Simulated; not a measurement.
Runs of the program on SnGe3. It takes space group I4/mmm (No. 139, tetragonal). Conventional cell: a = 4.364 Å, b = 4.364 Å, c = 8.899 Å, α = 90.00°, β = 90.00°, γ = 90.00°. Sn (site symmetry 4/mmm) has 12 Ge at 3.09 to 3.12 Å as nearest neighbours. Ge (site symmetry 4/mmm) has 4 Sn at 3.09 Å and 8 Ge at 3.12 Å as nearest neighbours. Around Ge (site symmetry -4m2) lie 8 Ge at 3.09 to 3.12 Å and 4 Sn at 3.12 Å. The cell comes from a database or a generator and needn't be the stable form of this composition.

| share of exact exchange | gap on the mesh (eV) | pressure (GPa) |
| --- | --- | --- |
| 0.3 | none | (b) |
| 0.25 | none | -0.7 |
| 0.15 | none | 0.0 |
| 0.2 | none | -0.4 |
| 0.4 | none | (a) |

Alike in all rows: task single point; level HSE06 form with a typed share of exact exchange; potentials or basis built-in PAW; no spin polarisation; cell as given; k mesh 5 × 5 × 5; cutoff (eV) 420; smearing fermi-dirac 0.05 eV; the mesh is coarse, so values aren't converged.

Estimate the missing entries.

(a) -1.8; (b) -1.1.

Caveats: all runs use coarse meshes; the PAW data sets come from PBE, with cores solved anew for the run's functional, which leaves a small shift of forces and pressure; the thresholds are loose for stress.

A k mesh can miss the band edges, and the runs leave out spin-orbit coupling on Ge, Sn.

A gap of «none» marks a metal or a gap under the smearing width.

Run times: 5 timed runs behind this (inputs of 4 atoms) took 76 s to 1.8 min of wall time each (median 85 s), on 2 threads of Intel Xeon at 2.7 GHz. Launch command: `dft run input.yaml --threads 2 --pin off --max-ram 5632MiB --backend cpu --events-out ev --progress --plain --runs-dir out`. The hosts were shared, so the times are rough. The program was a development build.
